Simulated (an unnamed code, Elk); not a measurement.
# TiPd: Kohn–Sham core eigenvalues

```xyz
2
Lattice="3.1800 0.0000 0.0000 0.0000 3.1800 0.0000 0.0000 0.0000 3.1800" Properties=species:S:1:pos:R:3 pbc="T T T"
Ti    1.5900    1.5900    1.5900
Pd    0.0000    0.0000    0.0000
```

Atoms are numbered in the order listed.

The conventional cell has a = 3.180 Å, b = 3.180 Å, c = 3.180 Å, α = 90.00°, β = 90.00°, γ = 90.00°. Ti (atom 1) is surrounded by 8 Pd at 2.75 Å. Pd (atom 2) is surrounded by 8 Ti at 2.75 Å.

The cell is COD entry 1523469, as deposited and not checked against the literature; nothing was relaxed.

Spin polarisation is left out, and whether a magnetic state lies lower isn't shown here.

All numbers below come from DFT, PBE, all-electron APW+lo, Dirac cores, scalar-relativistic bands (Elk 11.2.3 with local patches).

Sampling and basis: a Γ-centred 9×9×9 k mesh, Fermi–Dirac smearing of 0.0544 eV, R·Kmax = 8 on the mean sphere radius, lmax = 10, no spin polarisation; the unnamed code's LAPW agrees with Elk's plain run of this crystal in finding no gap (where the two part, Elk's levels and gaps are left out).

Levels are Kohn–Sham eigenvalues in eV below the Fermi level. Cores are solved by the Dirac equation on point nuclei, without Breit or QED terms; the bands are scalar-relativistic. These are initial-state values: measured binding energies are usually larger (except deep s levels of the heaviest atoms), while splittings and shifts carry over better.

Ti1 (sphere radius 2.30 bohr, 20.05 e inside): 1s 4863.1, 2s 531.98, 2p1/2 443.14, 2p3/2 437.37
Pd2 (sphere radius 2.49 bohr, 44.92 e inside): 1s 24153.2, 2s 3525.9, 2p1/2 3270.4, 2p3/2 3111.0, 3s 635.84, 3p1/2 535.03, 3p3/2 507.25, 3d3/2 328.83, 3d5/2 323.29

**Question.** What are the spin–orbit splittings of the core shells of Pd2?

**Answer.** 2p 159.4 eV, 3p 27.8 eV, 3d 5.5 eV.

Shifts from these values (positive: deeper below the Fermi level) under changes of the run:

```json
{"change": "volume scaled by 1.03", "Ti1 1s (eV)": "+0.08", "Ti1 2p3/2 (eV)": "+0.08", "Pd2 1s (eV)": "-0.08", "Pd2 3d5/2 (eV)": "-0.09"}
{"change": "functional revPBE", "Ti1 1s (eV)": "+0.61", "Ti1 2p3/2 (eV)": "?", "Pd2 1s (eV)": "+1.05", "Pd2 3d5/2 (eV)": "-0.03"}
{"change": "functional PBEsol", "Ti1 1s (eV)": "-5.99", "Ti1 2p3/2 (eV)": "-0.35", "Pd2 1s (eV)": "-13.76", "Pd2 3d5/2 (eV)": "?"}
{"change": "volume scaled by 0.97", "Ti1 1s (eV)": "-0.09", "Ti1 2p3/2 (eV)": "-0.09", "Pd2 1s (eV)": "+0.08", "Pd2 3d5/2 (eV)": "+0.09"}
```

**Question.** Give the missing entry: row "functional revPBE", column "Ti1 2p3/2 (eV)".

**Answer.** +0.01.

**Question.** What belongs in the row "functional PBEsol", column "Pd2 3d5/2 (eV)"?

**Answer.** +0.02.

Wall-clock times with 2 atoms in the input: unnamed code, 35 s, on one thread of AMD EPYC 7R43 (Zen 3) or Arm Neoverse V2 (where recorded). The times give a sense of scale. Some hosts were shared, so the times are rough. The unnamed code was a development build.
